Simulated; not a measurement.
**Varying the input for HfH₂**

All trials start from this input:

```yaml
crystal:
  lattice:
    - [-1.739, 1.739, 2.1805]
    - [1.739, -1.739, 2.1805]
    - [1.739, 1.739, -2.1805]
  atoms:
    - { symbol: Hf, position: [0.0, 0.0, 0.0] }
    - { symbol: H, position: [0.75, 0.25, 0.5] }
    - { symbol: H, position: [0.25, 0.75, 0.5] }
basis:
  ecutwfc: 420
kpoints:
  mp_grid: { grid: [6, 6, 6] }
hamiltonian:
  xc: pbe
scf:
  occupations: { method: gaussian, width: 0.1 }
output:
  forces: true
  stress: true
  eigenvalues: true
```

Command:

```bash
dft run input.yaml --threads 1 --pin off --max-ram 1331MiB --backend cpu --events-out ev --progress --plain --runs-dir out
```

The run converges in 6 SCF iterations on 30 irreducible k-points: pressure -0.43 GPa, no gap.

The inputs are trials, many of them unsound on purpose. Their numbers show the effect of the settings and aren't properties of the material. Each trial's input is given as a difference from the reference's; energies are extrapolated to zero smearing where there is one, and pressure is positive in compression.

Trial 1 (one atom moved):

```diff
 crystal:
   atoms:
-    - { symbol: Hf, position: [0.0, 0.0, 0.0] }
+    - { symbol: Hf, position: [0.0, 0.0143760782, 0.0143760782] }
```

The run converges in 6 SCF iterations on 46 irreducible k-points: energy 3.46 meV per atom above the reference, pressure -0.27 GPa, largest force 0.415 eV/Å, no gap.

Trial 2:

```diff
-basis:
-  ecutwfc: 420
+basis: {}
 hamiltonian:
+  dispersion: d3bj
```

The run converges in 6 SCF iterations on 30 irreducible k-points: pressure -4.76 GPa, no gap.

Trial 3:

```diff
 basis:
-  ecutwfc: 420
+  ecutwfc: "34 Ry"
+  ecutrho_ratio: 3
 kpoints:
-  mp_grid: { grid: [6, 6, 6] }
+  mp_grid: { grid: [2, 2, 2] }
 scf:
+  max_iter: 80
+  convergence: { dr2_threshold: "1e-5 eV" }
```

The run converges in 6 SCF iterations on 4 irreducible k-points: energy 110 meV per atom above the reference, pressure 7.51 GPa, no gap. It warns that the density cutoff lies under the recommended one; that the SCF threshold is loose for the forces; that the SCF threshold is loose for the stress.

Trial 4:

```diff
 basis:
-  ecutwfc: 420
+  ecutwfc: 400
 kpoints:
-  mp_grid: { grid: [6, 6, 6] }
+  mp_grid: { grid: [4, 4, 4] }
 scf:
-  occupations: { method: gaussian, width: 0.1 }
+  occupations: { method: fermi_dirac, width: 0.029 }
+  max_iter: 100
 output:
+  optics: { e_range: [0, 10], sigma: 0.2 }
+accuracy: low
```

The run converges in 7 SCF iterations on 13 irreducible k-points: energy 13.1 meV per atom below the reference, pressure -0.47 GPa, no gap. It warns that the cutoff lies under the recommended one, 420 eV for these potentials; that optics were asked on partly filled bands.

Trial 5:

```diff
 basis:
-  ecutwfc: 420
+  ecutwfc: "40 Ry"
 hamiltonian:
-  xc: pbe
+  xc: pw92
 scf:
-  occupations: { method: gaussian, width: 0.1 }
+  occupations: { method: fermi_dirac, width: 0.11 }
```

The run converges in 7 SCF iterations on 30 irreducible k-points: pressure -8.27 GPa, no gap.

Trial 6:

```diff
 basis:
-  ecutwfc: 420
+  ecutwfc: "8 Ha"
 kpoints:
-  mp_grid: { grid: [6, 6, 6] }
+  mp_grid: { kspacing: 0.43 }
+  band_path: { path: [[0, 0, 0], [0.5, 0, 0], [0.5, 0.5, 0.5]], npoints: 4 }
 hamiltonian:
-  xc: pbe
+  xc: r2scan
+  hubbard: { sites: [{ species: Hf, l: d, u_eff: 1.7 }] }
```

The run converges in 7 SCF iterations on 30 irreducible k-points: pressure -4.90 GPa (unreliable at so low a cutoff), no gap. It warns that the cutoff lies under the recommended one, 500 eV for these potentials; that the count of filled bands differs between k-points. Under a U the state reached may not be the lowest.

Cost: 7 timed runs behind this (inputs of 3 atoms) took 1.2 to 39 s of wall time each (median 3.7 s), on one thread (processor not recorded). For example: PBE+D3(BJ) single point, 3.5 s; PBE single point (4 runs), 1.2 to 39 s each; r2SCAN+U single point, 7.3 s. Each time covers all that its run computed. The program was a development build.
